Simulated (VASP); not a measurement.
# NiSb2 (Pnnm) in VASP: single point with PBE+U

Aim: the single point of NiSb2 with PBE+U.

Everything below comes from runs of VASP 6.6.1. Logs are shortened: lines on timing, memory, paths and dates and some standing lists are left out, and cuts for length are marked.

### 1 The crystal as given

It takes space group Pnnm (No. 58, orthorhombic). Conventional cell: a = 5.184 Å, b = 6.318 Å, c = 3.481 Å, α = 90.00°, β = 90.00°, γ = 90.00°. Ni (site symmetry 2/m) has 6 Sb at 2.44 to 2.54 Å as nearest neighbours. Sb (site symmetry m) has 3 Ni at 2.44 to 2.54 Å as nearest neighbours.

### 2 Single point, PBE+U

INCAR reads:

```
SYSTEM = NiSb2
PREC = Accurate
ENCUT = 520
EDIFF = 1E-7
ISMEAR = -1
SIGMA = 0.1
LREAL = .False.
LASPH = .True.
NELM = 150
ALGO = Normal
ISIF = 2
LWAVE = .False.
LCHARG = .True.
LMAXMIX = 4
LDAU = .True.
LDAUTYPE = 2
LDAUL = 2 -1
LDAUU = 2.2 0
LDAUJ = 0 0
LDAUPRINT = 1
GGA = PE
LELF = .True.
LVHAR = .True.
NBANDS = 29
```

KPOINTS reads:

```
regular mesh
0
Gamma
  6 5 8
  0 0 0
```

POSCAR reads:

```
NiSb2
1.0
    5.1837000000      0.0000000000      0.0000000000
    0.0000000000      6.3184000000      0.0000000000
    0.0000000000      0.0000000000      3.4808000000
Ni Sb
2 4
Direct
    0.0000000000      0.0000000000      0.0000000000
    0.5000000000      0.5000000000      0.5000000000
    0.2189000000      0.3593000000      0.0000000000
    0.7811000000      0.6407000000      0.0000000000
    0.7189000000      0.1407000000      0.5000000000
    0.2811000000      0.8593000000      0.5000000000
```

Potentials or basis: VASP PAW PBE potentials, release 64 (Ni, Sb).

Command:

```
cat potpaw_PBE.64/Ni/POTCAR potpaw_PBE.64/Sb/POTCAR > POTCAR
mpirun -np 1 vasp_std > vasp.out
```

OUTCAR:

```text
SYSTEM = NiSb2
   PREC = Accurate
   ENCUT = 520
   EDIFF = 1E-7
   ISMEAR = -1
   LREAL = .False.
   LASPH = .True.
   NELM = 150
   ISIF = 2
   GGA = PE

 ion  position               nearest neighbor table
   1  0.000  0.000  0.000-   5 2.44   6 2.44   5 2.44   6 2.44   3 2.54   4 2.54
   2  0.500  0.500  0.500-   3 2.44   4 2.44   3 2.44   4 2.44   5 2.54   6 2.54
   3  0.219  0.359  0.000-   2 2.44   2 2.44   1 2.54   4 2.88   4 3.41   5 3.41   5 3.41   5 3.41
                             5 3.41   6 3.62   6 3.62   6 3.62   6 3.62
   4  0.781  0.641  0.000-   2 2.44   2 2.44   1 2.54   3 2.88   3 3.41   6 3.41   6 3.41   6 3.41
                             6 3.41   5 3.62   5 3.62   5 3.62   5 3.62
   5  0.719  0.141  0.500-   1 2.44   1 2.44   2 2.54   6 2.88   6 3.41   3 3.41   3 3.41   3 3.41
                             3 3.41   4 3.62   4 3.62   4 3.62   4 3.62
   6  0.281  0.859  0.500-   1 2.44   1 2.44   2 2.54   5 2.88   5 3.41   4 3.41   4 3.41   4 3.41
                             4 3.41   3 3.62   3 3.62   3 3.62   3 3.62

  LATTYP: Found a simple orthorhombic cell.
 ALAT       =     3.4808000000
 B/A-ratio  =     1.4892266146
 C/A-ratio  =     1.8152148931

  Lattice vectors:

 A1 = (   0.0000000000,   0.0000000000,   3.4808000000)
 A2 = (   5.1837000000,   0.0000000000,   0.0000000000)
 A3 = (   0.0000000000,   6.3184000000,   0.0000000000)

Analysis of symmetry for initial positions (statically):
=====================================================================
 Subroutine PRICEL returns:
 Original cell was already a primitive cell.

 Routine SETGRP: Setting up the symmetry group for a
 simple orthorhombic supercell.

 Subroutine GETGRP returns: Found  8 space group operations
 (whereof  4 operations were pure point group operations)
 out of a pool of  8 trial point group operations.

The static configuration has the point symmetry C_2h.
 The point group associated with its full space group is D_2h.

Analysis of symmetry for dynamics (positions and initial velocities):
=====================================================================
 Subroutine PRICEL returns:
 Original cell was already a primitive cell.

 Routine SETGRP: Setting up the symmetry group for a
 simple orthorhombic supercell.

 Subroutine GETGRP returns: Found  8 space group operations
 (whereof  4 operations were pure point group operations)
 out of a pool of  8 trial point group operations.

The dynamic configuration has the point symmetry C_2h.
 The point group associated with its full space group is D_2h.

 Subroutine INISYM returns: Found  8 space group operations
 (whereof  4 operations are pure point group operations),
 and found     1 'primitive' translations

----------------------------------------------------------------------------------------

                                     Primitive cell

  volume of cell :     114.0056

  direct lattice vectors                    reciprocal lattice vectors
     5.183700000  0.000000000  0.000000000     0.192912398  0.000000000  0.000000000
     0.000000000  6.318400000  0.000000000     0.000000000  0.158267916  0.000000000
     0.000000000  0.000000000  3.480800000     0.000000000  0.000000000  0.287290278

  length of vectors
     5.183700000  6.318400000  3.480800000     0.192912398  0.158267916  0.287290278

  position of ions in fractional coordinates (direct lattice)
     0.000000000  0.000000000  0.000000000
     0.500000000  0.500000000  0.500000000
     0.218900000  0.359300000  0.000000000
     0.781100000  0.640700000  0.000000000
[... 123 lines left out ...]
   NGX = 19   NGY = 23   NGZ = 13

atom =   1  type =  1  l = 2

 onsite density matrix

spin component  1

  0.8389  0.0000  0.0294  0.0000  0.0346
  0.0000  0.8706  0.0000  0.0407  0.0000
  0.0294  0.0000  0.9005  0.0000 -0.0242
  0.0000  0.0407  0.0000  0.8263  0.0000
  0.0346  0.0000 -0.0242  0.0000  0.8809

spin component  2

  0.8389  0.0000  0.0294  0.0000  0.0346
  0.0000  0.8706  0.0000  0.0407  0.0000
  0.0294  0.0000  0.9005  0.0000 -0.0242
  0.0000  0.0407  0.0000  0.8263  0.0000
  0.0346  0.0000 -0.0242  0.0000  0.8809

 occupancies and eigenvectors

  o =  0.8021  v = -0.0000 -0.5108  0.0000  0.8597  0.0000  0.0000  0.0000  0.0000  0.0000  0.0000      0.0000  0.0000  0.0000  0.0000  0.0000  0.0000  0.0000  0.0000  0.0000  0.0000
  o =  0.8021  v =  0.0000  0.0000  0.0000  0.0000  0.0000 -0.0000 -0.5108  0.0000  0.8597  0.0000      0.0000  0.0000  0.0000  0.0000  0.0000  0.0000  0.0000  0.0000  0.0000  0.0000
  o =  0.8047  v =  0.7984 -0.0000 -0.3658  0.0000 -0.4783  0.0000  0.0000  0.0000  0.0000  0.0000      0.0000  0.0000  0.0000  0.0000  0.0000  0.0000  0.0000  0.0000  0.0000  0.0000
  o =  0.8047  v =  0.0000  0.0000  0.0000  0.0000  0.0000  0.7984 -0.0000 -0.3658  0.0000 -0.4783      0.0000  0.0000  0.0000  0.0000  0.0000  0.0000  0.0000  0.0000  0.0000  0.0000
  o =  0.8947  v =  0.0000 -0.8597  0.0000 -0.5108  0.0000  0.0000  0.0000  0.0000  0.0000  0.0000      0.0000  0.0000  0.0000  0.0000  0.0000  0.0000  0.0000  0.0000  0.0000  0.0000
  o =  0.8947  v =  0.0000  0.0000  0.0000  0.0000  0.0000  0.0000 -0.8597  0.0000 -0.5108  0.0000      0.0000  0.0000  0.0000  0.0000  0.0000  0.0000  0.0000  0.0000  0.0000  0.0000
  o =  0.8982  v =  0.0000  0.0000  0.0000  0.0000  0.0000 -0.5889 -0.0000 -0.3089 -0.0000 -0.7468      0.0000  0.0000  0.0000  0.0000  0.0000  0.0000  0.0000  0.0000  0.0000  0.0000
  o =  0.8982  v = -0.5889 -0.0000 -0.3089 -0.0000 -0.7468  0.0000  0.0000  0.0000  0.0000  0.0000      0.0000  0.0000  0.0000  0.0000  0.0000  0.0000  0.0000  0.0000  0.0000  0.0000
  o =  0.9175  v = -0.1254 -0.0000 -0.8779 -0.0000  0.4621  0.0000  0.0000  0.0000  0.0000  0.0000      0.0000  0.0000  0.0000  0.0000  0.0000  0.0000  0.0000  0.0000  0.0000  0.0000
  o =  0.9175  v =  0.0000  0.0000  0.0000  0.0000  0.0000 -0.1254 -0.0000 -0.8779 -0.0000  0.4621      0.0000  0.0000  0.0000  0.0000  0.0000  0.0000  0.0000  0.0000  0.0000  0.0000

atom =   2  type =  1  l = 2

 onsite density matrix

spin component  1

  0.8389  0.0000 -0.0294  0.0000 -0.0346
  0.0000  0.8706  0.0000 -0.0407  0.0000
 -0.0294  0.0000  0.9005  0.0000 -0.0242
  0.0000 -0.0407  0.0000  0.8263  0.0000
 -0.0346  0.0000 -0.0242  0.0000  0.8809

spin component  2

  0.8389  0.0000 -0.0294  0.0000 -0.0346
  0.0000  0.8706  0.0000 -0.0407  0.0000
 -0.0294  0.0000  0.9005  0.0000 -0.0242
  0.0000 -0.0407  0.0000  0.8263  0.0000
 -0.0346  0.0000 -0.0242  0.0000  0.8809

 occupancies and eigenvectors

  o =  0.8021  v =  0.0000  0.5108  0.0000  0.8597  0.0000  0.0000  0.0000  0.0000  0.0000  0.0000      0.0000  0.0000  0.0000  0.0000  0.0000  0.0000  0.0000  0.0000  0.0000  0.0000
  o =  0.8021  v =  0.0000  0.0000  0.0000  0.0000  0.0000  0.0000  0.5108  0.0000  0.8597  0.0000      0.0000  0.0000  0.0000  0.0000  0.0000  0.0000  0.0000  0.0000  0.0000  0.0000
  o =  0.8047  v =  0.7984 -0.0000  0.3658 -0.0000  0.4783  0.0000  0.0000  0.0000  0.0000  0.0000      0.0000  0.0000  0.0000  0.0000  0.0000  0.0000  0.0000  0.0000  0.0000  0.0000
  o =  0.8047  v =  0.0000  0.0000  0.0000  0.0000  0.0000  0.7984 -0.0000  0.3658 -0.0000  0.4783      0.0000  0.0000  0.0000  0.0000  0.0000  0.0000  0.0000  0.0000  0.0000  0.0000
  o =  0.8947  v = -0.0000  0.8597  0.0000 -0.5108  0.0000  0.0000  0.0000  0.0000  0.0000  0.0000      0.0000  0.0000  0.0000  0.0000  0.0000  0.0000  0.0000  0.0000  0.0000  0.0000
  o =  0.8947  v =  0.0000  0.0000  0.0000  0.0000  0.0000 -0.0000  0.8597  0.0000 -0.5108  0.0000      0.0000  0.0000  0.0000  0.0000  0.0000  0.0000  0.0000  0.0000  0.0000  0.0000
  o =  0.8982  v =  0.0000  0.0000  0.0000  0.0000  0.0000 -0.5889 -0.0000  0.3089  0.0000  0.7468      0.0000  0.0000  0.0000  0.0000  0.0000  0.0000  0.0000  0.0000  0.0000  0.0000
  o =  0.8982  v = -0.5889 -0.0000  0.3089  0.0000  0.7468  0.0000  0.0000  0.0000  0.0000  0.0000      0.0000  0.0000  0.0000  0.0000  0.0000  0.0000  0.0000  0.0000  0.0000  0.0000
  o =  0.9175  v =  0.1254 -0.0000 -0.8779  0.0000  0.4621  0.0000  0.0000  0.0000  0.0000  0.0000      0.0000  0.0000  0.0000  0.0000  0.0000  0.0000  0.0000  0.0000  0.0000  0.0000
  o =  0.9175  v =  0.0000  0.0000  0.0000  0.0000  0.0000  0.1254 -0.0000 -0.8779  0.0000  0.4621      0.0000  0.0000  0.0000  0.0000  0.0000  0.0000  0.0000  0.0000  0.0000  0.0000

 number of electron      39.9999987 magnetization

 Free energy of the ion-electron system (eV)
  ---------------------------------------------------
  ext. energy  EPLUGINS =         0.00000000
  ---------------------------------------------------
  free energy    TOTEN  =       -25.21263846 eV

  energy without entropy =      -25.12410007  energy(sigma->0) =      -25.16836927

 E-fermi :  10.3462     XC(G=0): -11.2359

 val. band max:       10.3290051837   @ k =   0.3333   0.4000   0.1250
 cond. band min:      10.3486844773   @ k =   0.0000   0.0000   0.3750
 fundamental gap:      0.0196792936
 Fermi energy:        10.3461622839

 k-point     1 :       0.0000    0.0000    0.0000
  band No.  band energies     occupation
      1      -3.1932      2.00000
      2       0.1025      2.00000
      3       0.3080      2.00000
      4       1.6037      2.00000
      5       3.5689      2.00000
      6       5.0839      2.00000
[... 757 lines left out ...]
     28      16.9911      0.00000
     29      17.3053      0.00000

 [... further k-points ...]

------------------------ aborting loop because EDIFF is reached ----------------------------------------

  FORCE on cell =-STRESS in cart. coord.  units (eV):
  Direction    XX          YY          ZZ          XY          YZ          ZX
  --------------------------------------------------------------------------------------
  -------------------------------------------------------------------------------------
  Total       10.7201814      5.4565165     14.2370703      0.0000000      0.0000000      0.0000000
  in kB      150.6560822     76.6831613    200.0806845      0.0000000      0.0000000      0.0000000
  external PRESSURE =     142.4733093 kB  Pullay stress =       0.0000000 kB

 VOLUME and BASIS-vectors are now :
 -----------------------------------------------------------------------------
  energy-cutoff  :      520.00
  volume of cell :      114.01
      direct lattice vectors                 reciprocal lattice vectors
     5.183700000  0.000000000  0.000000000     0.192912398  0.000000000  0.000000000
     0.000000000  6.318400000  0.000000000     0.000000000  0.158267916  0.000000000
     0.000000000  0.000000000  3.480800000     0.000000000  0.000000000  0.287290278

 POSITION                                       TOTAL-FORCE (eV/Angst)
 -----------------------------------------------------------------------------------
      0.00000      0.00000      0.00000        -0.000000      0.000000      0.000000
      2.59185      3.15920      1.74040        -0.000000      0.000000      0.000000
      1.13471      2.27020      0.00000        -0.812831     -0.382683      0.000000
      4.04899      4.04820      0.00000         0.812831      0.382683      0.000000
      3.72656      0.88900      1.74040        -0.812831      0.382683      0.000000
      1.45714      5.42940      1.74040         0.812831     -0.382683      0.000000
 -----------------------------------------------------------------------------------
    total drift:                               -0.000000      0.000000     -0.000000

  FREE ENERGIE OF THE ION-ELECTRON SYSTEM (eV)
  ---------------------------------------------------
  free  energy   TOTEN  =       -25.2126384638 eV

  energy  without entropy=      -25.1241000701  energy(sigma->0) =      -25.16836927
```

It took 2.8 min on 1 thread of Intel Xeon Platinum 8488C (Sapphire Rapids), shared host; peak memory 0.33 GiB.

What came out:

```yaml
Free_energy: -25.2126 eV
Pressure: 14.2 GPa
Largest_force: 0.898 eV/Å
Band_gap_on_the_k_mesh: none (metal or under the smearing width)
```

Forces on the atoms (eV/Å):
```
Ni   0.000  0.000  0.000
Ni   0.000  0.000  0.000
Sb  -0.813 -0.383  0.000
Sb   0.813  0.383  0.000
Sb  -0.813  0.383  0.000
Sb   0.813 -0.383  0.000
```

Stress tensor (GPa, compression positive):
```
15.07  0.00  0.00
 0.00  7.67  0.00
 0.00  0.00 20.01
```

Levels at points of the mesh, in eV from the Fermi level:
| k point | band 18 | band 19 | band 20 | band 21 | band 22 | band 23 |
| --- | --- | --- | --- | --- | --- | --- |
| (0.00, 0.00, 0.00) | -1.50 | -1.05 | -0.63 | 2.52 | 2.75 | 3.65 |
| (0.50, 0.00, 0.00) | -0.31 | 0.97 | 0.97 | 2.77 | 2.77 | 3.13 |
| (0.00, 0.00, 0.50) | -2.39 | -2.34 | -2.34 | 0.82 | 0.82 | 0.86 |
| (0.50, 0.00, 0.50) | -2.63 | -2.21 | -2.21 | -0.69 | -0.69 | 3.46 |

Eigenvalues of the final occupation matrices:
```
    site  spin  trace               eigenvalues
site 1 d     1   4.32  0.80 0.80 0.89 0.90 0.92
site 1 d     2   4.32  0.80 0.80 0.89 0.90 0.92
site 2 d     1   4.32  0.80 0.80 0.89 0.90 0.92
site 2 d     2   4.32  0.80 0.80 0.89 0.90 0.92
```

Caveat: U without spin polarisation on a metal has little footing; the U is typed as a test and isn't derived for this compound.
